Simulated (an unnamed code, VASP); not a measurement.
**Two plane-wave programs on TiB**

File INCAR:

```
PREC     = Accurate       # precision mode
ENCUT    = 520            # plane-wave cutoff, eV
EDIFF    = 1E-6           # SCF threshold, eV
ISMEAR   = 0              # smearing method
SIGMA    = 0.15           # smearing width, eV
LREAL    = F              # projectors in reciprocal space
LASPH    = T              # aspherical terms in the spheres
NELM     = 100            # most SCF steps
ALGO     = Fast           # electronic algorithm
ISIF     = 2              # what is computed and relaxed
LWAVE    = F              # write WAVECAR
LCHARG   = F              # write CHGCAR
GGA      = PE             # functional
NBANDS   = 14             # bands
```

File KPOINTS:

```
regular mesh
0
Gamma
  20 20 20
```

The input POSCAR:

```
TiB
1.0
    0.0000000000      2.1010000000      2.1010000000
    2.1010000000      0.0000000000      2.1010000000
    2.1010000000      2.1010000000      0.0000000000
Ti B
1 1
Direct
    0.6675606470      0.7774797843      0.7774797843
    0.0000000000      0.0000000000      0.0000000000
```

Input for the unnamed code:

```yaml
crystal:
  lattice:
    - [0.0, 2.101, 2.101]
    - [2.101, 0.0, 2.101]
    - [2.101, 2.101, 0.0]
  atoms:
    - { symbol: Ti, position: [0.667560647, 0.7774797843, 0.7774797843] }
    - { symbol: B, position: [0.0, 0.0, 0.0] }
basis:
  ecutwfc: 420
kpoints:
  mp_grid: { grid: [20, 20, 20] }
hamiltonian:
  xc: pbe
scf:
  occupations: { method: gaussian, width: 0.15 }
output:
  forces: true
  stress: true
  eigenvalues: true
```

Change from the starting cell: all Ti atoms moved +0.200 Å, as atom 1 towards its neighbour atom 2 (B) at 1.820 Å.

Alike in both runs: task single point; functional PBE; k mesh 20 × 20 × 20; occupations gaussian, width 0.15 eV; no spin polarisation.

|  | VASP | unnamed code |
| --- | --- | --- |
| version | VASP 6.6.1 | unnamed code |
| potentials or method | VASP PAW PBE potentials, release 64 (Ti_sv, B) | scalar-relativistic, plane waves, PAW |
| plane-wave cutoff (eV) | 520 | 420 |
| valence electrons in the cell | 15 | 15 |

|  | VASP | unnamed code | unnamed code less VASP |
| --- | --- | --- | --- |
| gap on the k mesh at the Fermi level (eV) | none | none | - |
| rms of the force components (eV/Å) | 3.645 | 3.558 | -0.0869 |

Atom by atom the forces differ by 0.087 eV/Å (rms over components). A gap of «none» marks a metal or a gap that the smearing closes.

Caveats: forces of over 1 eV/Å show positions far from the minimum, so gaps and moduli don't describe the material at rest.
